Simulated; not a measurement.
Input and command of a calculation (plane waves; scalar-relativistic PAW potentials unless the input names others):

```yaml
crystal:
  lattice:
    - [3.4726564949, 0.0, 0.0]
    - [0.0, 4.1256905227, 0.0]
    - [0.0, 0.0, 5.894978473]
  atoms:
    - { symbol: Ca, position: [0.0, 0.1444497508, 0.7022960016] }
    - { symbol: Ca, position: [0.0, 0.8555502492, 0.2022960016] }
    - { symbol: F, position: [0.5, 0.0898343689, 0.9797551983] }
    - { symbol: F, position: [0.0, 0.7329580359, 0.881388234] }
    - { symbol: F, position: [0.0, 0.3670678495, 0.3509488] }
    - { symbol: F, position: [0.5, 0.9101656311, 0.4797551983] }
kpoints:
  mp_grid: { grid: [8, 6, 4] }
hamiltonian:
  xc: pbe
scf:
  occupations: { method: gaussian, width: 0.05 }
  algorithm: direct_min
output:
  forces: true
  eigenvalues: true
  stress: true
```

```bash
dft run input.yaml --threads 1 --pin off --max-ram 2560MiB --backend cpu --events-out ev --progress --plain --runs-dir out
```

Abridged log:
```
Basis set: ecut = 420 eV, 1629 PW (Γ), exchange–correlation on 48×60×80 points (8 copies of the dense FFT grid, shifted against one another)
Bands: 30, of which v1, the nominal top of the filled ones, is band 24 counted from 1 (23 counted from 0)
Symmetry: 2 space group operations
k-points: 70 of 192 (time reversal used)
SCF iter   1: F=—  HF=-6877.546800 eV  |F-HF|=—  |Δ(HF+E_count)|=         —  Δρ=1.32e-3  dr2=1.34e-3  ethr=1.77e-3  ⟨swp⟩=14.6  Hψ=12078  notcnv=0
SCF iter   2: F=—  HF=-6877.548209 eV  |F-HF|=—  |Δ(HF+E_count)|=   1.41e-3  Δρ=1.09e-3  dr2=7.74e-4  ethr=2.79e-6  ⟨swp⟩=5.8  Hψ=7586  notcnv=0  defer=16
SCF iter   3: F=—  HF=-6877.547976 eV  |F-HF|=—  |Δ(HF+E_count)|=   2.33e-4  Δρ=3.16e-4  dr2=4.83e-5  ethr=9.20e-8  ⟨swp⟩=3.1  Hψ=8574  notcnv=0  defer=1
SCF iter   4: F=—  HF=-6877.547960 eV  |F-HF|=—  |Δ(HF+E_count)|=   1.62e-5  Δρ=4.23e-5  dr2=1.09e-6  ethr=9.20e-8  ⟨swp⟩=2.0  Hψ=3862  notcnv=0  defer=2
SCF iter   5: F=—  HF=-6877.547959 eV  |F-HF|=—  |Δ(HF+E_count)|=   3.19e-7  Δρ=7.99e-6  dr2=3.86e-8  ethr=2.28e-9  ⟨swp⟩=3.0  Hψ=4829  notcnv=0  defer=2
SCF iter   6: F=-6877.547959 eV  HF=-6877.547959 eV  |F-HF|=7.71e-9  |Δ(HF+E_count)|=   1.07e-9  Δρ=4.13e-6  dr2=8.48e-9  ethr=8.04e-11  ⟨swp⟩=4.0  Hψ=5406  notcnv=0  defer=1
SCF 1 converged in 6 iterations: F = -6877.547959 eV  dr2 = 8.48e-9
  Residual-converged pass: ⟨swp⟩=2.9  Hψ=4050  notcnv=0  max |occ|·‖R‖ = 6.6e-6 eV (tolerance 6.7e-6 eV) dr2=8.61e-9  dr2_onsite=7.09e-10  max |Δocc| = 0.0e0
SCF converged after 6 iterations
Stability not checked: this state was not tested for a lower state beside it, because a direct minimisation reached the state, and no test of it is asked (direct_minimisation; see scf.lower_state_search)
Free energy (F): -6877.547959 eV
Harris-Foulkes:  -6877.547959 eV  (|F-HF|=7.71e-9)
Internal energy: -6877.547959 eV  (E = F + TS)
E sigma→0 (E₀):  -6877.547959 eV
Fermi energy:    6.497571 eV
--- Forces (eV/Å), atoms counted from 1 ---
  atom   1  Ca     0.00000000     1.89443161    -0.54518769
  atom   2  Ca     0.00000000     0.72441273     2.23519752
  atom   3  F      0.00000000     1.29168464     0.10590628
  atom   4  F      0.00000000    -3.93274447    -2.18202844
  atom   5  F      0.00000000     0.10467561     0.10079114
  atom   6  F      0.00000000    -0.08242172     0.28532141
--- Stress (GPa, compression-positive) ---
        6.535573       0.000000       0.000000
        0.000000       9.719982       0.182022
        0.000000       0.182022      12.750408
  P = ⅓ Tr σ = 9.6687 GPa (96.687 kbar)
```

Apart from outputs and empty bands, the input differs from a reference run on usual settings in hamiltonian.xc: "r2scan" → "pbe"; scf.algorithm: not typed → "direct_min"; basis.ecutwfc: 500 → not typed. The reference, at the same geometry (not necessarily relaxed), gave pressure 6.95 GPa, largest force 4.576 eV/Å, gap on the mesh 6.79 eV. This run converged in 6 SCF iterations (reference: 7) with a total energy on another zero, pressure 9.67 GPa, largest force 4.498 eV/Å, gap on the mesh 6.12 eV.

Time: 31 s on 1 thread of Intel(R) Xeon(R) Platinum 8488C (Sapphire Rapids) (shared host), peak memory 0.59 GiB.